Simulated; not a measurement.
# BaO (P1): convergence with smearing width

Aim: find how far smearing width must go before the results for BaO settle, at PBEsol. This setting moves, with any that are tied to it; all else stays.

Everything below comes from runs of the program. Logs are shortened: lines on timing, memory, paths and dates and some standing lists are left out, and cuts for length are marked.

### Step 1. The cell of the first run

The typed cell holds 2 atoms: a = 3.889 Å, b = 3.889 Å, c = 3.889 Å, α = 60.00°, β = 60.00°, γ = 60.00°.

The cell isn't the ideal one: atoms moved at random, drawn with an rms of 0.02 Å.

### Step 2. With smearing width 0.3 eV

input.yaml reads:

```yaml
crystal:
  lattice:
    - [0.0, 2.75, 2.75]
    - [2.75, 0.0, 2.75]
    - [2.75, 2.75, 0.0]
  atoms:
    - { symbol: Ba, position: [-0.004728, 0.002196, 0.004464] }
    - { symbol: O, position: [0.497091, 0.505641, 0.498651] }
kpoints:
  mp_grid: { grid: [5, 5, 5] }
scf:
  occupations: { method: fermi_dirac, width: 0.3 }
hamiltonian:
  xc: pbesol
  pseudopotentials: { kind: all_electron, lapw: { basis_error: 0.001 } }
output:
  forces: true
  stress: true
  eigenvalues: true
```

Potentials or basis: all-electron LAPW, scalar-relativistic.

The run is started by

```sh
$ dft run input.yaml --threads 1 --pin off --max-ram 3072MiB --backend cpu --events-out ev --progress --plain --runs-dir out
```

Wall time 20 s (1 thread of Arm Neoverse V1, shared host); peak memory 0.29 GiB.

Results:

* Free energy: -223329.8155 eV
* Pressure: -0.5 GPa
* Largest force: 0.007 eV/Å
* Band gap on the k mesh: 2.14 eV, indirect (least direct gap 2.34 eV)

### Step 3. With smearing width 0.2 eV

input.yaml: that of step 2 with these lines changed.

```diff
@@ -11,3 +11,3 @@
 scf:
-  occupations: { method: fermi_dirac, width: 0.3 }
+  occupations: { method: fermi_dirac, width: 0.2 }
 hamiltonian:
```

Potentials or basis: all-electron LAPW, scalar-relativistic.

The run is started by

```sh
$ dft run input.yaml --threads 1 --pin off --max-ram 3072MiB --backend cpu --events-out ev --progress --plain --runs-dir out
```

Run time: 20 s. Hardware: 1 thread of Arm Neoverse V1, shared host; peak memory 0.29 GiB.

What came out:

* Free energy: -223329.8106 eV
* Pressure: -0.4 GPa
* Largest force: 0.005 eV/Å
* Band gap on the k mesh: 2.13 eV, indirect (least direct gap 2.33 eV)

### Step 4. With smearing width 0.15 eV

input.yaml: that of step 3 with these lines changed.

```diff
@@ -11,3 +11,3 @@
 scf:
-  occupations: { method: fermi_dirac, width: 0.2 }
+  occupations: { method: fermi_dirac, width: 0.15 }
 hamiltonian:
```

The run is started by

```sh
$ dft run input.yaml --threads 1 --pin off --max-ram 3072MiB --backend cpu --events-out ev --progress --plain --runs-dir out
```

Wall time 19 s (1 thread of Arm Neoverse V1, shared host); peak memory 0.29 GiB.

What came out:

```yaml
Free_energy: -223329.8102 eV
Pressure: -0.4 GPa
Largest_force: 0.005 eV/Å
Band_gap_on_the_k_mesh: 2.13 eV, indirect (least direct gap 2.33 eV)
```

### Step 5. With smearing width 0.1 eV

input.yaml: that of step 4 with these lines changed.

```diff
@@ -11,3 +11,3 @@
 scf:
-  occupations: { method: fermi_dirac, width: 0.15 }
+  occupations: { method: fermi_dirac, width: 0.1 }
 hamiltonian:
```

The run is started by

```sh
$ dft run input.yaml --threads 1 --pin off --max-ram 3072MiB --backend cpu --events-out ev --progress --plain --runs-dir out
```

It took 19 s on 1 thread of Arm Neoverse V1, shared host; peak memory 0.28 GiB.

Results:

* Free energy: -223329.8102 eV
* Pressure: -0.4 GPa
* Largest force: 0.005 eV/Å
* Band gap on the k mesh: 2.13 eV, indirect (least direct gap 2.33 eV)

### Step 6. With smearing width 0.05 eV

input.yaml: that of step 5 with these lines changed.

```diff
@@ -11,3 +11,3 @@
 scf:
-  occupations: { method: fermi_dirac, width: 0.1 }
+  occupations: { method: fermi_dirac, width: 0.05 }
 hamiltonian:
```

Potentials or basis: all-electron LAPW, scalar-relativistic.

The run is started by

```sh
$ dft run input.yaml --threads 1 --pin off --max-ram 3072MiB --backend cpu --events-out ev --progress --plain --runs-dir out
```

Run time: 19 s. Hardware: 1 thread of Arm Neoverse V1, shared host; peak memory 0.28 GiB.

What came out:

```
Free energy            : -223329.8102 eV
Pressure               : -0.4 GPa
Largest force          : 0.005 eV/Å
Band gap on the k mesh : 2.13 eV, indirect (least direct gap 2.33 eV)
```

### Step 7. With smearing width 0.025 eV

input.yaml: that of step 6 with these lines changed.

```diff
@@ -11,3 +11,3 @@
 scf:
-  occupations: { method: fermi_dirac, width: 0.05 }
+  occupations: { method: fermi_dirac, width: 0.025 }
 hamiltonian:
```

The run is started by

```sh
$ dft run input.yaml --threads 1 --pin off --max-ram 3072MiB --backend cpu --events-out ev --progress --plain --runs-dir out
```

Run time: 19 s. Hardware: 1 thread of Arm Neoverse V1, shared host; peak memory 0.29 GiB.

It converged, with:

| Quantity | Value |
| --- | --- |
| Free energy | -223329.8102 eV |
| Pressure | -0.4 GPa |
| Largest force | 0.005 eV/Å |
| Band gap on the k mesh | 2.13 eV, indirect (least direct gap 2.33 eV) |

### Step 8. With smearing width 0.01 eV

input.yaml: that of step 7 with these lines changed.

```diff
@@ -11,3 +11,3 @@
 scf:
-  occupations: { method: fermi_dirac, width: 0.025 }
+  occupations: { method: fermi_dirac, width: 0.01 }
 hamiltonian:
```

Potentials or basis: all-electron LAPW, scalar-relativistic.

The run is started by

```sh
$ dft run input.yaml --threads 1 --pin off --max-ram 3072MiB --backend cpu --events-out ev --progress --plain --runs-dir out
```

The log of the run:

```text
Warning: RAYON_NUM_THREADS=1 ignored (pool sized by the plan → 1); use --threads N
LAPW: plane waves up to 7.242 Å⁻¹, error target 1.0e-3 eV per atom; small_component_spin mean_spin; O in spheres of 1.291 Å, 6 of its electrons in bands, Dirac shells []; Ba in spheres of 1.445 Å, 28 of its electrons in bands, Dirac shells [] (how accurate: hamiltonian.pseudopotentials.lapw.basis_error, Limitations)
Engine: dft, aarch64-unknown-linux-gnu
Pseudopotentials: kind: all_electron
Pseudopotential: Ba, LAPW, valence charge 28, lapw/all_electron/scalar/gaussian/Ba, Koelling and Harmon's equation, gaussian nucleus
Pseudopotential: O, LAPW, valence charge 6, lapw/all_electron/scalar/gaussian/O, Koelling and Harmon's equation, gaussian nucleus
Functional definition: PBEsol
  exchange = pbesol_x
  correlation = pbesol_c
Crystal: 2 atoms, lattice volume = 41.594 Å³
Basis set: ecut = 199.83791260469337 eV, 283 PW (Γ), exchange–correlation at level 2
Bands: 21, of which v1, the nominal top of the filled ones, is band 17 counted from 1 (16 counted from 0)
Symmetry: 1 space group operations
Space group: P1 (ITA 1), of the structure as read, at distance tolerance 3.5e-5 Å
k-points: 63 of 125 (time reversal used)
Non-local potential: Ba, projectors of the file, none
Non-local potential: O, projectors of the file, none
Initial density: superposition of atomic densities (chi_scale 0.1, normalization cell, long waves kept (reshape's long-wave potential 0.00 eV rms))
Initial wavefunctions: plane waves of lowest kinetic energy (no species holds an atomic orbital)
Functional: x = pbesol(κ = 0.804, μ = 0.12345679012345678), c = pbesol(β = 0.046)
iter 1 solved again at ethr=8.54e-3 eV; its pass at ethr=1.00e-1 eV (dr2=2.90e0 eV) is discarded
SCF iter   1: F=—  HF=-223332.143556 eV  |F-HF|=—  |Δ(HF+E_count)|=         —  Δρ=6.29e-2  dr2=2.90e0  ethr=8.54e-3  ⟨swp⟩=2.0  Hψ=8965  notcnv=0
preconditioner: auto → none  [insulator: Δε(μ)=5.075 eV  Ē_g=16.621 eV  σ=0.010 eV  W_gap=1.00  n_scr=14 (ndim 8)  ℏωp=23.0 eV  f_vac=0.000  D(μ)=0.00/eV (n_scr^D=0)  ε∞_Penn≈2.9]
SCF iter   2: F=—  HF=-223331.944496 eV  |F-HF|=—  |Δ(HF+E_count)|=   1.99e-1  Δρ=4.93e-2  dr2=1.72e0  ethr=8.53e-3  ⟨swp⟩=3.1  Hψ=4676  notcnv=0
SCF iter   3: F=—  HF=-223329.849955 eV  |F-HF|=—  |Δ(HF+E_count)|=    2.09e0  Δρ=1.59e-2  dr2=1.84e-1  ethr=5.06e-3  ⟨swp⟩=3.0  Hψ=4716  notcnv=0
SCF iter   4: F=—  HF=-223330.007901 eV  |F-HF|=—  |Δ(HF+E_count)|=         —  Δρ=1.74e-2  dr2=2.25e-1  ethr=5.42e-4  ⟨swp⟩=3.0  Hψ=4909  notcnv=0
the basis was enlarged: its passes take 107.8 KiB over the memory plan, 1 of 1 planned eigensolver slots
SCF iter   5: F=—  HF=-223329.854975 eV  |F-HF|=—  |Δ(HF+E_count)|=   1.53e-1  Δρ=1.08e-2  dr2=8.98e-2  ethr=5.42e-4  ⟨swp⟩=2.9  Hψ=4336  notcnv=0
iter 6 solved again at ethr=1.97e-6 eV; its pass at ethr=2.64e-4 eV (dr2=6.69e-4 eV) is discarded
SCF iter   6: F=—  HF=-223329.810616 eV  |F-HF|=—  |Δ(HF+E_count)|=   4.44e-2  Δρ=9.33e-4  dr2=6.67e-4  ethr=1.97e-6  ⟨swp⟩=2.5  Hψ=7347  notcnv=0
SCF iter   7: F=—  HF=-223329.810231 eV  |F-HF|=—  |Δ(HF+E_count)|=   3.85e-4  Δρ=3.30e-4  dr2=8.34e-5  ethr=1.96e-6  ⟨swp⟩=2.0  Hψ=4411  notcnv=0
SCF iter   8: F=—  HF=-223329.810185 eV  |F-HF|=—  |Δ(HF+E_count)|=   4.58e-5  Δρ=1.89e-5  dr2=2.16e-7  ethr=2.45e-7  ⟨swp⟩=3.0  Hψ=4324  notcnv=0
SCF iter   9: F=-223329.810191 eV  HF=-223329.810191 eV  |F-HF|=2.81e-8  |Δ(HF+E_count)|=   5.78e-6  Δρ=5.49e-6  dr2=9.39e-9  ethr=6.35e-10  ⟨swp⟩=3.0  Hψ=4505  notcnv=0
SCF 1 converged in 9 iterations: F = -223329.810191 eV  dr2 = 9.39e-9
SCF converged after 9 iterations
Free energy (F): -223329.810191 eV
Harris-Foulkes:  -223329.810191 eV  (|F-HF|=2.81e-8)
Internal energy: -223329.810191 eV  (E = F + TS)
E sigma→0 (E₀):  -223329.810191 eV
Fermi energy:    12.476495 eV
--- Per-component energies (eV) ---
  E_band       = -2073.810392
  E_kinetic    = 237805.354546
  E_xc         = -5533.511042
  E_electrostatic = -455601.653695  (all electrons and nuclei)
  E_smearing   = -0.000000  (= −TS)
  E_closure    = 0.000000  (closes the sum)
  E_atoms      = -223317.278020  (free atoms, spherical and without spin; not in F)
  Σ components = -223329.810191   (vs F -223329.810191, Δ=0.00e0)
  Basis errors (estimates in eV, not in F): energy 4.0e-4 per atom: plane waves 3.6e-4 (1.9e-4 summed), levels above the bands 9.1e-265, relativity 2.2e-8, radial functions 3.1e-5, core shells 9.3e-9; eigenvalues (radial functions only) 1.6e-5; not estimated: angular momenta, meshes, grids; target (lapw.basis_error) 1.0e-3; muffin-tin radii O 1.291 Å, Ba 1.445 Å
--- Forces (eV/Å), atoms counted from 1 ---
  atom   1  Ba    -0.00170993    -0.00289637     0.00383488
  atom   2  O      0.00171563     0.00290547    -0.00384620
  max |Σ_I F_I| component: 1.13e-5 eV/Å
--- Stress (GPa, compression-positive) ---
       -0.413591      -0.000104       0.000141
       -0.000104      -0.408627       0.000233
        0.000141       0.000233      -0.402976
  P = ⅓ Tr σ = -0.4084 GPa (-4.084 kbar)
--- Band table (eV; the first three rows and the last of 63) ---
  k-point 0: bands = ["-223.4030", "-160.6211", "-160.6211", "-160.6210", "-69.5588", "-69.5587", "-69.5587", "-69.5477", "-69.5477", "-14.2419", "-3.4779", "1.3071", "1.3072", "1.3075", "10.9913", "10.9916", "10.9918", "15.0220", "16.1969", "16.1975", "16.1983"]
  k-point 1: bands = ["-223.4030", "-160.6211", "-160.6211", "-160.6210", "-69.5587", "-69.5587", "-69.5587", "-69.5477", "-69.5477", "-14.1459", "-3.7519", "1.2136", "1.2622", "1.2624", "10.3041", "10.5705", "10.5707", "15.7799", "16.6101", "16.8677", "16.8682"]
  k-point 2: bands = ["-223.4030", "-160.6211", "-160.6211", "-160.6210", "-69.5587", "-69.5587", "-69.5587", "-69.5477", "-69.5476", "-13.9824", "-4.1978", "1.0793", "1.1922", "1.1923", "9.5112", "10.0041", "10.0042", "16.2349", "18.3762", "18.3765", "18.6820"]
  k-point 62: bands = ["-223.4030", "-160.6211", "-160.6211", "-160.6210", "-69.5587", "-69.5587", "-69.5587", "-69.5477", "-69.5476", "-13.9208", "-4.1248", "0.5226", "0.9936", "1.0712", "9.8464", "10.1471", "10.7015", "16.3271", "17.0547", "18.7759", "19.4947"]
```

Run time: 19 s. Hardware: 1 thread of Arm Neoverse V1, shared host; peak memory 0.29 GiB.

Results:

* Free energy: -223329.8102 eV
* Pressure: -0.4 GPa
* Largest force: 0.005 eV/Å
* Band gap on the k mesh: 2.13 eV, indirect (least direct gap 2.33 eV)

### Step 9. Summary

```
smearing width  energy less the tightest run, at zero smearing (meV/atom)  pressure (GPa)  gap on the mesh (eV)  SCF cycles  CPU time (s)  peak memory (GiB)
        0.3 eV                                                       4.50           -0.46                 2.140           9            20               0.29
        0.2 eV                                                       0.56           -0.42                 2.129           9            20               0.29
       0.15 eV                                                       0.08           -0.41                 2.128           9            19               0.29
        0.1 eV                                                       0.00           -0.41                 2.128           9            19               0.28
       0.05 eV                                                       0.00           -0.41                 2.128           9            19               0.28
      0.025 eV                                                       0.00           -0.41                 2.128           9            19               0.29
       0.01 eV                                                       0.00           -0.41                 2.128           9            19               0.29
```

Against the tightest run, the energy stays within 1 meV/atom from 0.2 eV on; the pressure stays within 0.1 GPa from 0.3 eV on; the gap on the mesh stays within 0.01 eV from 0.2 eV on. The tightest run that finished is the yardstick and may itself not be fully converged.

Caveats: spin-orbit coupling is left out, which moves the levels of the heavy elements; an odd mesh through Γ misses points on the zone boundary, where band edges often lie.
